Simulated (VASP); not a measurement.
TaGe2:

```xyz
9
Lattice="4.9380 0.0000 0.0000 -2.4690 4.2764 0.0000 0.0000 0.0000 6.7300" Properties=species:S:1:pos:R:3 pbc="T T T"
Ta    2.4690    0.0000    3.3650
Ta    1.2345    2.1382    5.6083
Ta   -1.2345    2.1382    1.1217
Ge    0.0000    1.4027    3.3650
Ge    3.7233    0.7013    5.6083
Ge    1.2543    3.5751    1.1217
Ge    2.4690    2.8738    3.3650
Ge   -1.2543    3.5751    5.6083
Ge    1.2147    0.7013    1.1217
```

| Property | Result |
| --- | --- |
| Program | VASP 6.6.1 |
| Task | relaxation of cell and atoms |
| Functional | PBE |
| Potentials or basis | VASP PAW PBE potentials, release 64 (Ta_pv, Ge_d) |
| Cutoff | 520 eV |
| k mesh | 6 × 6 × 4 |
| Occupations | gaussian, width 0.1 eV |
| Spin | no spin polarisation |

At the start: pressure 6.3 GPa; volume 15.79 Å³/atom.

Task: How do energy, volume and symmetry change on relaxing?

Result: Over 10 steps the energy falls by 11.8 meV/atom and the volume is 16.41 Å³/atom (+3.9 %); space group P6_222 (No. 180, to 0.05 Å).

The path:
| step | energy change (eV) | largest force (eV/Å) | pressure (GPa) | volume (Å³) |
| --- | --- | --- | --- | --- |
| 1 | 0.0000 | 0.0100 | 6.35 | 142.12 |
| 2 | 0.0790 | 0.0907 | -7.05 | 155.38 |
| 3 | -0.1047 | 0.0448 | -0.06 | 147.62 |
| 4 | -0.1047 | 0.0442 | 0.06 | 147.50 |
| 5 | -0.1061 | 0.0202 | 0.05 | 147.64 |
| 6 | -0.1062 | 0.0230 | 0.07 | 147.63 |
| 7 | -0.1063 | 0.0106 | -0.09 | 147.77 |
| 8 | -0.1063 | 0.0119 | -0.08 | 147.76 |
| 9 | -0.1063 | 0.0008 | 0.10 | 147.68 |
| 10 | -0.1063 | 0.0023 | -0.04 | 147.69 |

Final structure:
```
CELL_PARAMETERS angstrom
5.00495 0.00000 0.00000
-2.50247 4.33441 0.00000
0.00000 0.00000 6.80812
ATOMIC_POSITIONS crystal
Ta 0.50000 0.00000 0.50000
Ta 0.50000 0.50000 0.83333
Ta 0.00000 0.50000 0.16667
Ge 0.16443 0.32885 0.50000
Ge 0.83557 0.16443 0.83333
Ge 0.67115 0.83557 0.16667
Ge 0.83557 0.67115 0.50000
Ge 0.16443 0.83557 0.83333
Ge 0.32885 0.16443 0.16667
```

Timing: the PBE cell relaxation behind this (9 atoms in its input) took 9.7 min of wall time on 2 MPI ranks of Intel Xeon Platinum 8259CL (Skylake/Cascade Lake). Launch command: `mpirun -np 2 vasp_std > vasp.out`. The host was shared with other jobs, which can slow a run.
